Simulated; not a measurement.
# VH2: substituted relatives, part 3 of 3

Aim: put other elements on the sites of VH2 (V → Ti), relax each crystal within the symmetry of the start, and see how size, gap and stability follow.

DFT r2SCAN, scalar-relativistic, plane waves, PAW. The steps go on from the part before.

### Step 7. Full relaxation (TiH2)

input.yaml

```yaml
crystal:
  lattice:
    - [0.0, 2.2037780893, 2.2037780893]
    - [2.2037780893, 0.0, 2.2037780893]
    - [2.2037780893, 2.2037780893, 0.0]
  atoms:
    - { symbol: Ti, position: [0.0, 0.0, 0.0] }
    - { symbol: H, position: [0.25, 0.25, 0.25] }
    - { symbol: H, position: [0.75, 0.75, 0.75] }
basis:
  ecutwfc: 500
kpoints:
  mp_grid: { grid: [16, 16, 16] }
hamiltonian:
  xc: r2scan
scf:
  occupations: { method: gaussian, width: 0.1 }
output:
  forces: true
  stress: true
  eigenvalues: true
relax:
  adjacent_minimum: "off"
  f_tol: 0.01
  max_steps: 60
  cell: { stress_tol: 0.1 }
```

The run is started by

```
$ dft run input.yaml --threads 1 --pin off --max-ram 2560MiB --backend cpu --events-out ev --progress --plain --runs-dir out
```

Standard output:

```text
Warning: RAYON_NUM_THREADS=1 ignored (pool sized by the plan → 1); use --threads N
Engine: dft, aarch64-unknown-linux-gnu
Pseudopotentials: kind: paw
Pseudopotential: Ti, paw, valence charge 12, recommended cutoff 500 eV (meta_gga), Ti.paw
Pseudopotential: H, paw, valence charge 1, recommended cutoff 500 eV (meta_gga), H.paw
Functional definition: r2SCAN
  parameter k0 = 0.174
  parameter k1 = 0.065
  parameter a1 = 4.9479
  exchange = r2scan_x(k0 = k0, k1 = k1, a1 = a1)
  correlation = r2scan_c
Crystal: 3 atoms, lattice volume = 21.406 Å³
Basis set: ecut = 500 eV, 537 PW (Γ), exchange–correlation on 96×96×96 points (64 copies of the dense FFT grid, shifted against one another)
Bands: 11, of which v1, the nominal top of the filled ones, is band 7 counted from 1 (6 counted from 0)
Symmetry: 48 space group operations
Space group: Fm-3m (ITA 225), of the structure as read, at distance tolerance 2.8e-5 Å
k-points: 145 of 4096
Non-local potential: Ti, projectors of the file, l = 0: 3, l = 1: 2, l = 2: 3, l = 3: 1
Non-local potential: H, projectors of the file, l = 0: 2, l = 1: 1
PAW form: soft (Blöchl's): semilocal exchange-correlation on the pseudo side does not see the compensation charge
PAW frozen core: Ti, regenerated for the run's functional (the file was generated under x = pbe(κ = 0.804, μ = 0.2195149727645171), c = pbe(β = 0.06672455060314922))
PAW one-centre angular grid: Ti, 590 points (default); XC on 160 Gauss nodes
PAW one-centre angular grid: H, 302 points (default); XC on 160 Gauss nodes
Initial density: superposition of atomic densities (neutral atoms: chi_scale 0, normalization atom), corrected by the library's trained network
Initial wavefunctions: pseudopotential atomic-orbital guess
Functional: x = r2scan, c = r2scan; τ floored in thin density (d = 2e-4 eV/Å³)
SCF iter   1: F=—  HF=-2537.874926 eV  |F-HF|=—  |Δ(HF+E_count)|=         —  Δρ=1.31e-2  dr2=2.79e-2  dr2_τ=2.09e-2  ethr=1.77e-3  ⟨swp⟩=4.3  Hψ=8636  notcnv=0
preconditioner: auto → none  [metal: Δε(μ)=0.008 eV  Ē_g=7.606 eV  σ=0.100 eV  W_gap=0.04  n_scr=8 (ndim 8)  ℏωp=19.7 eV  f_vac=0.000  D(μ)=1.85/eV (n_scr^D=14)  sad-step TF]
SCF iter   2: F=—  HF=-2537.902850 eV  |F-HF|=—  |Δ(HF+E_count)|=   2.79e-2  Δρ=5.26e-3  dr2=3.02e-3  dr2_τ=3.23e-4  ethr=1.99e-4  ⟨swp⟩=2.4  Hψ=3969  notcnv=0
SCF iter   3: F=—  HF=-2537.903912 eV  |F-HF|=—  |Δ(HF+E_count)|=   1.06e-3  Δρ=1.77e-3  dr2=1.93e-4  dr2_τ=4.45e-5  ethr=2.16e-5  ⟨swp⟩=2.5  Hψ=2308  notcnv=0
SCF iter   4: F=—  HF=-2537.904232 eV  |F-HF|=—  |Δ(HF+E_count)|=   3.19e-4  Δρ=5.74e-4  dr2=2.48e-5  dr2_τ=1.44e-6  ethr=1.38e-6  ⟨swp⟩=3.0  Hψ=2489  notcnv=0
SCF iter   5: F=—  HF=-2537.904265 eV  |F-HF|=—  |Δ(HF+E_count)|=   3.37e-5  Δρ=6.69e-5  dr2=4.82e-7  dr2_τ=2.36e-8  ethr=1.77e-7  ⟨swp⟩=2.9  Hψ=2643  notcnv=0
SCF iter   6: F=-2537.904266 eV  HF=-2537.904266 eV  |F-HF|=6.21e-10  |Δ(HF+E_count)|=   3.27e-7  Δρ=3.24e-6  dr2=1.71e-9  dr2_τ=1.33e-10  ethr=7.14e-10  ⟨swp⟩=5.8  Hψ=7416  notcnv=0
SCF 1 converged in 6 iterations: F = -2537.904266 eV  dr2 = 1.71e-9
relax step   1: F+E_penalty+E_count = -2537.90426565 eV  Δ(F+E_penalty+E_count) = +0.000e0 eV  max|allowed force component| = 5.301e-19 eV/Å  Δτ_max = 0.0000 Å  P = -0.300 GPa  Ω = 21.406 Å³  (6 SCF iters, dr2 threshold 1.00e-7 eV, accepted)
Crystal: 3 atoms, lattice volume = 21.345 Å³
Initial density: handed on by an earlier stage of this run
Initial wavefunctions: those handed on with the density
iter 1 solved again at ethr=1.93e-7 eV; its pass at ethr=3.10e-3 eV (dr2=2.70e-5 eV) is discarded
SCF iter   1: F=—  HF=-2537.904216 eV  |F-HF|=—  |Δ(HF+E_count)|=         —  Δρ=3.75e-4  dr2=2.90e-5  dr2_τ=6.09e-5  ethr=1.93e-7  ⟨swp⟩=2.6  Hψ=9926  notcnv=0
preconditioner: auto → none  [metal: Δε(μ)=0.018 eV  Ē_g=7.497 eV  σ=0.100 eV  W_gap=0.10  n_scr=8 (ndim 8)  ℏωp=19.7 eV  f_vac=0.000  D(μ)=1.92/eV (n_scr^D=26)]
SCF iter   2: F=—  HF=-2537.904344 eV  |F-HF|=—  |Δ(HF+E_count)|=   1.28e-4  Δρ=1.93e-4  dr2=5.74e-6  dr2_τ=6.58e-7  ethr=1.93e-7  ⟨swp⟩=2.0  Hψ=2650  notcnv=0
SCF iter   3: F=—  HF=-2537.904342 eV  |F-HF|=—  |Δ(HF+E_count)|=   1.48e-6  Δρ=8.24e-5  dr2=9.57e-7  dr2_τ=4.58e-8  ethr=4.10e-8  ⟨swp⟩=3.0  Hψ=2635  notcnv=0
SCF iter   4: F=-2537.904342 eV  HF=-2537.904342 eV  |F-HF|=1.18e-8  |Δ(HF+E_count)|=   8.29e-8  Δρ=1.67e-5  dr2=3.63e-8  dr2_τ=6.04e-10  ethr=1.61e-9  ⟨swp⟩=5.2  Hψ=6965  notcnv=0
SCF 2 converged in 4 iterations: F = -2537.904342 eV  dr2 = 3.63e-8
relax step   2: F+E_penalty+E_count = -2537.90434238 eV  Δ(F+E_penalty+E_count) = -7.673e-5 eV  max|allowed force component| = 1.301e-18 eV/Å  Δτ_max = 0.0000 Å  P = +0.123 GPa  Ω = 21.345 Å³  energy of the carried Pulay correction = +4.299e-5 eV  (4 SCF iters, dr2 threshold 2.26e-7 eV, accepted)
Crystal: 3 atoms, lattice volume = 21.363 Å³
iter 1 solved again at ethr=1.83e-8 eV; its pass at ethr=3.10e-3 eV (dr2=2.56e-6 eV) is discarded
SCF iter   1: F=—  HF=-2537.904326 eV  |F-HF|=—  |Δ(HF+E_count)|=         —  Δρ=1.16e-4  dr2=2.72e-6  dr2_τ=5.23e-6  ethr=1.83e-8  ⟨swp⟩=2.6  Hψ=9640  notcnv=0
preconditioner: auto → none  [metal: Δε(μ)=0.018 eV  Ē_g=7.485 eV  σ=0.100 eV  W_gap=0.10  n_scr=8 (ndim 8)  ℏωp=19.7 eV  f_vac=0.000  D(μ)=1.93/eV (n_scr^D=26)]
SCF iter   2: F=—  HF=-2537.904337 eV  |F-HF|=—  |Δ(HF+E_count)|=   1.12e-5  Δρ=6.10e-5  dr2=5.57e-7  dr2_τ=5.72e-8  ethr=1.83e-8  ⟨swp⟩=2.0  Hψ=2637  notcnv=0
SCF iter   3: F=—  HF=-2537.904337 eV  |F-HF|=—  |Δ(HF+E_count)|=   1.42e-7  Δρ=2.57e-5  dr2=9.50e-8  dr2_τ=5.72e-9  ethr=3.98e-9  ⟨swp⟩=3.0  Hψ=2628  notcnv=0
SCF iter   4: F=-2537.904337 eV  HF=-2537.904337 eV  |F-HF|=1.07e-10  |Δ(HF+E_count)|=   2.59e-9  Δρ=1.78e-6  dr2=2.90e-10  dr2_τ=3.29e-11  ethr=2.72e-10  ⟨swp⟩=5.1  Hψ=6918  notcnv=0
SCF 3 converged in 4 iterations: F = -2537.904337 eV  dr2 = 2.90e-10
relax step   3: F+E_penalty+E_count = -2537.90433670 eV  Δ(F+E_penalty+E_count) = +5.683e-6 eV  max|allowed force component| = 6.927e-19 eV/Å  Δτ_max = 0.0000 Å  P = -0.000 GPa  Ω = 21.363 Å³  energy of the carried Pulay correction = +3.048e-5 eV  (4 SCF iters, dr2 threshold 3.81e-8 eV, accepted)
Initial wavefunctions: pseudopotential atomic-orbital guess (no wavefunctions were taken with the density)
iter 1 solved again at ethr=3.19e-10 eV; its pass at ethr=3.10e-3 eV (dr2=4.47e-8 eV) is discarded
SCF iter   1: F=—  HF=-2537.904308 eV  |F-HF|=—  |Δ(HF+E_count)|=         —  Δρ=4.83e-6  dr2=6.78e-10  dr2_τ=5.29e-9  ethr=3.19e-10  ⟨swp⟩=3.5  Hψ=13609  notcnv=0
preconditioner: auto → none  [metal: Δε(μ)=0.018 eV  Ē_g=7.487 eV  σ=0.100 eV  W_gap=0.10  n_scr=8 (ndim 8)  ℏωp=19.7 eV  f_vac=0.000  D(μ)=1.93/eV (n_scr^D=26)]
SCF iter   2: F=—  HF=-2537.904308 eV  |F-HF|=—  |Δ(HF+E_count)|=   2.81e-9  Δρ=2.39e-6  dr2=2.41e-10  dr2_τ=1.92e-10  ethr=4.84e-12  ⟨swp⟩=2.0  Hψ=2456  notcnv=0
SCF iter   3: F=—  HF=-2537.904308 eV  |F-HF|=—  |Δ(HF+E_count)|=  6.33e-10  Δρ=9.08e-7  dr2=1.59e-10  dr2_τ=1.21e-11  ethr=1.00e-12  ⟨swp⟩=4.7  Hψ=4910  notcnv=0
SCF iter   4: F=-2537.904308 eV  HF=-2537.904308 eV  |F-HF|=2.73e-12  |Δ(HF+E_count)|=  4.14e-11  Δρ=1.47e-7  dr2=1.30e-12  dr2_τ=6.93e-13  ethr=1.00e-12  ⟨swp⟩=4.4  Hψ=4732  notcnv=0
SCF 4 converged in 4 iterations: F = -2537.904308 eV  dr2 = 1.30e-12
relax step   4: F+E_penalty+E_count = -2537.90430778 eV  Δ(F+E_penalty+E_count) = +2.892e-5 eV  max|allowed force component| = 6.264e-19 eV/Å  Δτ_max = 0.0000 Å  P = -0.001 GPa  Ω = 21.363 Å³  stress off target by 9.20e-4 GPa  SCF on the basis re-selected at this cell (its energy is not comparable with the rows above)  (4 SCF iters)
basis re-selected at this cell: Δ(F+E_penalty+E_count) = +2.892e-5 eV, ΔP = -0.001 GPa vs the last step (what re-selecting the basis moved, of the pressure what is left beyond the Pulay correction that the steps carried, after the strain that the cell walked since its last selection, with what the two solves' SCF thresholds leave and, on support functions, any second-order correction that the steps lacked; it is no measure of the basis error at this ecutwfc). This SCF's stress stands 9.20e-4 GPa from its target on what of the cell is left free (relax.cell.stress_tol is 1.00e-1 GPa) and its largest allowed force component is 6.26e-19 eV/Å (relax.f_tol is 1.00e-2 eV/Å): within both
SCF converged after 4 iterations
Free energy (F): -2537.904308 eV
Harris-Foulkes:  -2537.904308 eV  (|F-HF|=2.73e-12)
Internal energy: -2537.894673 eV  (E = F + TS)
E sigma→0 (E₀):  -2537.899490 eV
Entropy (-TS):   -0.009635 eV (-3.212 meV/atom)
Fermi energy:    12.330144 eV
--- Per-component energies (eV) ---
  E_band       = -185.298001
  E_kinetic    = 303.507864
  E_local      = -872.356997  (includes V_loc(G=0)·N_el)
  E_nonlocal   = 10.011464
  E_hartree    = 352.953869
  E_xc         = -113.132067
  E_vxc        = -161.108455  (∫ρ·V_xc dr)
  E_paw        = -1057.943669  (= ΣΔE_a)
  E_vpaw       = -181.665105  (= ΣTr[D̂ρ^β])
  E_aug_tail   = -0.000954  (compensation charges beyond the density's cutoff)
  E_vtau       = 10.406433  (kinetic-family band-sum trace: ∫τ·v_τ [+ j·A + Jᵃ·Aᵃ] dr)
  E_ewald      = -1160.680726
  E_core_change = -0.253457  (= ΣΔE_core)
  E_smearing   = -0.009635  (= −TS)
  E_closure    = 0.000000  (closes the sum)
  Σ components = -2537.904308   (vs F -2537.904308, Δ=0.00e0)
--- Forces (eV/Å), atoms counted from 1 ---
  atom   1  Ti    -0.00000000    -0.00000000    -0.00000000
  atom   2  H      0.00000000    -0.00000000    -0.00000000
  atom   3  H     -0.00000000     0.00000000     0.00000000
  max |Σ_I F_I| component: 7.23e-19 eV/Å
--- Stress (GPa, compression-positive) ---
       -0.000920      -0.000000       0.000000
       -0.000000      -0.000920      -0.000000
        0.000000      -0.000000      -0.000920
  P = ⅓ Tr σ = -0.0009 GPa (-0.009 kbar)
--- Band table (eV; the first three rows and the last of 145) ---
  k-point 0: bands = ["-47.4064", "-22.4126", "-22.4126", "-22.4126", "0.9898", "12.0631", "12.0631", "12.0631", "12.5007", "13.8894", "13.8894"]
  k-point 1: bands = ["-47.4040", "-22.4294", "-22.4146", "-22.4146", "1.0921", "11.0480", "12.1054", "12.1054", "13.5858", "13.8626", "13.8626"]
  k-point 2: bands = ["-47.3972", "-22.4773", "-22.4203", "-22.4203", "1.3910", "9.9518", "12.2153", "12.2153", "13.8045", "13.8045", "14.8692"]
  k-point 144: bands = ["-47.3230", "-22.6931", "-22.6931", "-22.5573", "6.1479", "6.1479", "10.0491", "13.3373", "14.8920", "16.4601", "16.4601"]
--- Relaxed structure (3 steps of the walk, 3 accepted, 1 SCFs on fresh bases) ---
  F+E_penalty+E_count = -2537.90430778 eV   max|allowed force component| = 6.264e-19 eV/Å   (the final SCF, on the basis selected at the relaxed cell)
  cell:  # Å, volume = 21.3627 Å³
    - [4.35893154376615e-35, 2.202294849624087, 2.202294849624087]
    - [2.202294849624087, -6.269696056102028e-36, 2.202294849624087]
    - [2.202294849624087, 2.202294849624087, -5.274506205927081e-36]
  atoms:
    - { symbol: Ti, position: [-1.9242686894940957e-35, -2.2142010052821034e-36, 1.1602033961296174e-35] }
    - { symbol: H, position: [0.25, 0.25, 0.25] }
    - { symbol: H, position: [0.75, 0.75, 0.75] }
```

Wall time 15 s (1 thread of Arm Neoverse V2, shared host); peak memory 0.4 GiB.

Step by step:

```csv
step,E - E(step 1) (eV/cell),largest force component (eV/Å),pressure (GPa),volume (Å³)
1,0.0000,0.0000,-0.30,21.41
2,-0.0001,0.0000,0.12,21.35
3,-0.0001,0.0000,0.00,21.36
4,0.0000,0.0000,0.00,21.36
```

Step 1 is the start. Step 4 repeats the geometry before it on a plane-wave basis chosen anew for that cell, so its energy need not be comparable with the rows above.

Lengths and angles in the start's conventional setting:

|  | before | after | change |
| --- | --- | --- | --- |
| a (Å) | 4.408 | 4.405 | -0.1 % |
| b (Å) | 4.408 | 4.405 | -0.1 % |
| c (Å) | 4.408 | 4.405 | -0.1 % |
| volume (Å³/atom) | 7.14 | 7.12 | -0.2 % |
| shortest distance (Å) | 1.909 | 1.907 | -0.1 % |
| space group (0.01 Å) | Fm-3m | Fm-3m | same |

Forces and stress were held to the start's 48 operations: a distortion of lower symmetry was not tested.

### Step 8. Comparison

Lengths are those of the vectors of the cell that was run:

| swap | formula | volume (Å³/atom) | a (Å) | b (Å) | c (Å) | gap (eV) | space group | ΔH_f (eV/atom) |
| --- | --- | --- | --- | --- | --- | --- | --- | --- |
| none | VH2 | 6.12 | 2.961 | 2.961 | 2.961 | metal | Fm-3m (225) | -0.236 |
| V → Ti | TiH2 | 7.12 | 3.115 | 3.115 | 3.115 | metal | Fm-3m (225) | -0.546 |

Lengths are those of the computed cell. ΔH_f is taken against the elements in their standard states, computed with the same functional; temperature and zero-point motion are left out.

### Step 9. Results

What follows sums up all 3 parts. Changes of volume or cell count from the first structure of part 1.

| quantity | value |
| --- | --- |
| relaxed cell (conventional) | a = 4.188 Å, b = 4.188 Å, c = 4.188 Å, α = 90.00°, β = 90.00°, γ = 90.00° |
| space group (0.01 Å) | Fm-3m (No. 225) |
| volume | 6.12 Å³/atom |
| formation energy (elements from runs with the same settings, not shown) | -0.24 eV/atom |
| V → Ti (TiH2) | 7.12 Å³/atom, gap none (metal), ΔH_f -0.55 eV/atom |

In words: The cell shrank by 5.8 % in volume on relaxing. That is more than thermal expansion of the reported cell explains. V → Ti changes the volume per atom by +16.4 %. Both are metals at this level. TiH2 has the lowest formation energy in this structure (-0.55 eV/atom). A negative value alone does not show stability: other structures and competing compounds were not computed.
